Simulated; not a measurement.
TiAs:

```
As Ti
1.0
     3.68019    0.00000    0.00000
    -1.84009    3.18714    0.00000
     0.00000    0.00000    6.02367
As Ti
2 2
Direct
  0.33333 0.66667 0.25000
  0.66667 0.33333 0.75000
  0.00000 0.00000 0.00000
  0.00000 0.00000 0.50000
```

The cell is a database's computed one.

| Property | Result |
| --- | --- |
| Program | unnamed code |
| Task | relaxation of cell and atoms |
| Functional | PBEsol |
| Potentials or basis | all-electron LAPW, scalar-relativistic |
| Basis error allowed | 0.002 eV/atom |
| k mesh | 8 × 8 × 5 |
| Occupations | fermi-dirac, width 0.05 eV |
| Spin | no spin polarisation |

At the start: volume 17.66 Å³/atom.

Task: How do energy, volume and symmetry change on relaxing?

Result: Over 5 steps the energy falls by 9.0 meV/atom and the volume is 17.07 Å³/atom (-3.3 %); space group P6_3/mmc (No. 194, to 0.05 Å).

Step by step:
| step | energy change (eV) | largest force (eV/Å) | volume (Å³) |
| --- | --- | --- | --- |
| 1 | 0.0000 | 0.0000 | 70.65 |
| 2 | -0.0327 | 0.0000 | 67.77 |
| 3 | -0.0360 | 0.0000 | 68.33 |
| 4 | -0.0360 | 0.0000 | 68.29 |
| 5 | -0.0361 | 0.0000 | 68.29 |

Final structure:
```yaml
crystal:
  lattice:
    - [3.59234, 0.00000, 0.00000]
    - [-1.79617, 3.11106, 0.00000]
    - [0.00000, 0.00000, 6.11030]
  atoms:
    - { symbol: As, position: [0.33333, 0.66667, 0.25000] }
    - { symbol: As, position: [0.66667, 0.33333, 0.75000] }
    - { symbol: Ti, position: [0.00000, 0.00000, 0.00000] }
    - { symbol: Ti, position: [0.00000, 0.00000, 0.50000] }
```

The PBEsol cell relaxation behind this (4 atoms in its input) took 34 s on 2 threads of Arm Neoverse V2, with a peak memory of 0.41 GiB. The command was `dft run input.yaml --threads 2 --pin off --max-ram 8192MiB --backend cpu --events-out ev --progress --plain --runs-dir out`. The host was shared, so the time is rough. The program was a development build.
